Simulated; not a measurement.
Input and command of a plane-wave DFT calculation:

```yaml
crystal:
  lattice:
    - [3.3301020821, 0.0, 0.0]
    - [-1.665051041, 2.8839530003, 0.0]
    - [0.0, 0.0, 5.0908558972]
  atoms:
    - { symbol: Fe, position: [0.0, 0.0, 0.0] }
    - { symbol: Fe, position: [0.0, 0.0, 0.5] }
    - { symbol: S, position: [0.3333333333, 0.6666666667, 0.25] }
    - { symbol: S, position: [0.6666666667, 0.3333333333, 0.75] }
basis:
  ecutwfc: 420
kpoints:
  mp_grid: { grid: [15, 15, 8] }
hamiltonian:
  xc: pbesol
scf:
  occupations: { method: gaussian, width: 0.1 }
output:
  forces: true
  stress: true
  eigenvalues: true
relax:
  adjacent_minimum: "off"
  f_tol: 0.005
  max_steps: 50
  cell: { stress_tol: 0.05 }
```

```bash
dft run input.yaml --threads 1 --pin off --max-ram 2560MiB --backend cpu --events-out ev --progress --plain --runs-dir out
```

Processor: Arm Neoverse V2, 1 thread, on a host shared with other jobs.

Problem. How long does it run, and how much memory does it take?

Solution. About 38 s on 1 thread of Arm Neoverse V2, with other jobs on the host, peak memory 0.43 GiB. It solves 27 bands at 135 k points (the mesh reduced by the symmetry that the task leaves, which can be less than the crystal's) with about 929 plane waves (on the last cell), in 32 SCF iterations over 5 ionic steps.
